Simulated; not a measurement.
This run on CuPt needs a look.

File input.yaml:

```yaml
crystal:
  lattice:
    - [1.3622969706, 0.7865225227, 4.24445499]
    - [-1.3622969706, 0.7865225227, 4.24445499]
    - [0.0, -1.5730450454, 4.24445499]
  atoms:
    - { symbol: Pt, position: [0.5, 0.5, 0.5] }
    - { symbol: Cu, position: [0.0, 0.0, 0.0] }
hamiltonian:
  xc: r2scan
  pseudopotentials: { kind: paw }
kpoints:
  mp_grid: { grid: [11, 11, 11] }
  band_path:
    path:
      - [[0.0, 0.0, 0.0], [0.5, 0.0, 0.0], [0.5, 0.1895588493, -0.1895588493]]
      - [[0.8104411507, 0.5, 0.1895588493], [0.5, 0.5, 0.5], [0.0, 0.0, 0.0], [0.3447794247, 0.0, -0.3447794247]]
      - [[0.6552205753, 0.3447794247, 0.0], [0.5, 0.5, 0.0], [0.6552205753, 0.6552205753, 0.1895588493], [0.5, 0.5, 0.5]]
      - [[0.5, 0.0, 0.0], [0.8104411507, 0.3447794247, 0.3447794247]]
    npoints: 14
scf:
  occupations: { method: fermi_dirac, width: 0.05 }
  n_extra_bands: 6
  max_iter: 60
output:
  forces: true
  stress: true
  eigenvalues: true
  fatbands: false
total_charge: 4
```

Potentials or basis: built-in PAW.

The run is started by

```console
$ dft run input.yaml --threads 2 --pin off --max-ram 5632MiB --backend cpu --events-out ev --progress --plain --runs-dir out
```

Output:

```text
Warning: RAYON_NUM_THREADS=2 ignored (pool sized by the plan → 2); use --threads N
basis.fft_grid_basis auto: the FFT boxes are laid along the combinations [[1, 0, -1], [0, 1, -1], [0, 0, 1]] of the cell's own vectors, 2.725, 2.725 and 4.527 Å long. The dense box has 20×20×36 points. Along the cell's own vectors, as sized, it would have 36×36×36, 3.24 times as many. Of the 12 symmetry operations that the crystal satisfies within crystal.symmetry.tolerance (time reversal apart; of a slab, those that keep its plane) the dense box along the cell's own vectors carries 12, and the one as laid loses 8 of those. basis.fft_grid_basis: typed keeps the cell's own vectors: state it where this run's energies or levels are differenced outside the engine with another run's, or held beside a run that keeps those vectors.
[... 1 line left out ...]
Engine: dft, aarch64-unknown-linux-gnu
Pseudopotentials: kind: paw
Pseudopotential: Pt, paw, valence charge 18, recommended cutoff 500 eV (meta_gga), Pt.paw
Pseudopotential: Cu, paw, valence charge 19, recommended cutoff 500 eV (meta_gga), Cu.paw
Functional definition: r2SCAN
  parameter k0 = 0.174
  parameter k1 = 0.065
  parameter a1 = 4.9479
  exchange = r2scan_x(k0 = k0, k1 = k1, a1 = a1)
  correlation = r2scan_c
Crystal: 2 atoms, lattice volume = 27.287 Å³
[... 45 lines left out ...]
Fermi energy:    16.609340 eV
--- Per-component energies (eV) ---
  E_band       = -658.969979
  E_kinetic    = 843.660585
  E_local      = -5555.867802  (includes V_loc(G=0)·N_el)
  E_nonlocal   = 523.960110
  E_hartree    = 2299.268577
  E_xc         = -290.586077
  E_vxc        = -397.010571  (∫ρ·V_xc dr)
  E_paw        = -11103.366120  (= ΣΔE_a)
  E_vpaw       = -697.376183  (= ΣTr[D̂ρ^β])
  E_aug_tail   = 0.000284  (compensation charges beyond the density's cutoff)
  E_vtau       = 25.122947  (kinetic-family band-sum trace: ∫τ·v_τ [+ j·A + Jᵃ·Aᵃ] dr)
  E_ewald      = -5957.070796
  E_core_change = -0.532602  (= ΣΔE_core)
  E_smearing   = -0.039313  (= −TS)
  E_closure    = -0.000000  (closes the sum)
  E_deformation_potential = 103.270833  (in the stress; not in F)
  Σ components = -19240.573156   (vs F -19240.573156, Δ=0.00e0)
--- Forces (eV/Å), atoms counted from 1 ---
  atom   1  Pt     0.00000000    -0.00000000     0.00000000
  atom   2  Cu    -0.00000000     0.00000000     0.00000000
  max |Σ_I F_I| component: 6.84e-29 eV/Å
--- Stress (GPa, compression-positive) ---
        7.673784      -0.000000       0.000000
        0.000000       7.673784      -0.000000
        0.000000      -0.000000      22.447275
  P = ⅓ Tr σ = 12.5983 GPa (125.983 kbar)
[... 6 lines left out ...]
```

Q: Diagnose the run.

A: The run converged. The input holds a flaw that was put in on purpose: a charge that the system can't hold (total_charge = 4). The program doesn't stop on it, so the numbers can't be trusted though the run ends normally.

The runs don't all hold the same shells in valence.

Time and hardware: of two timed runs behind this (r2SCAN band structure; inputs of 2 atoms), the shorter needed 9.1 s of wall time and the longer 11 s, on 2 threads of Arm Neoverse V2. The hosts were shared with other jobs. The program was a development build.
